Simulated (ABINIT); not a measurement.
Runs of ABINIT 10.8.3 (patched build) on Ir. The structure is cubic, space group Fm-3m (No. 225). Conventional cell: a = 3.831 Å, b = 3.831 Å, c = 3.831 Å, α = 90.00°, β = 90.00°, γ = 90.00°. Ir (site symmetry m-3m) is surrounded by 12 Ir at 2.71 Å. 

```csv
task,level,potentials or basis,k mesh,cutoff (eV),fine-grid cutoff,gap on the mesh (eV),pressure (GPa)
band structure,rPW86PBE,JTH PAW PBE v2.0,12 × 12 × 12,463,925.187 eV,none,27.5
band structure,LDA,PseudoDojo NC SR LDA v0.4.1 standard,12 × 12 × 12,762,-,none,-
band structure,BLYP,JTH PAW PBE v2.0,12 × 12 × 12,463,925.187 eV,none,29.1
single point,LDA,JTH PAW LDA v2.0,10 × 10 × 10,463,925.187 eV,none,(a)
```

Alike in all rows: no spin polarisation; cell as given; smearing fermi-dirac 0.05 eV.

Problem. Fill in the values left out.

Solution. (a) -6.8.

Caveats: so large a pressure means that the cell lies far from this level's equilibrium, or that cutoff or potentials fall short (some runs); the potentials were made for another functional, which shifts forces and pressure (some runs); the pressure on the cell as given is tens of GPa (some runs); the PAW data sets were made with another functional, which shifts forces and pressure a little (some runs).

A k mesh can miss the band edges, and the runs leave out spin-orbit coupling on Ir.

A gap of «none» marks a metal or a gap under the smearing width.

Not every run made on this cell is shown here.

Wall times: LDA single point, 4.7 s; rPW86PBE band structure, 16 s; BLYP band structure, 18 s; LDA band structure, 36 s. They ran on one thread of Arm Neoverse V1 or Arm Neoverse V2. Launch command: `abinit run.abi > log 2>&1`. This isn't a like-for-like benchmark. The hosts were shared, so the times are rough.
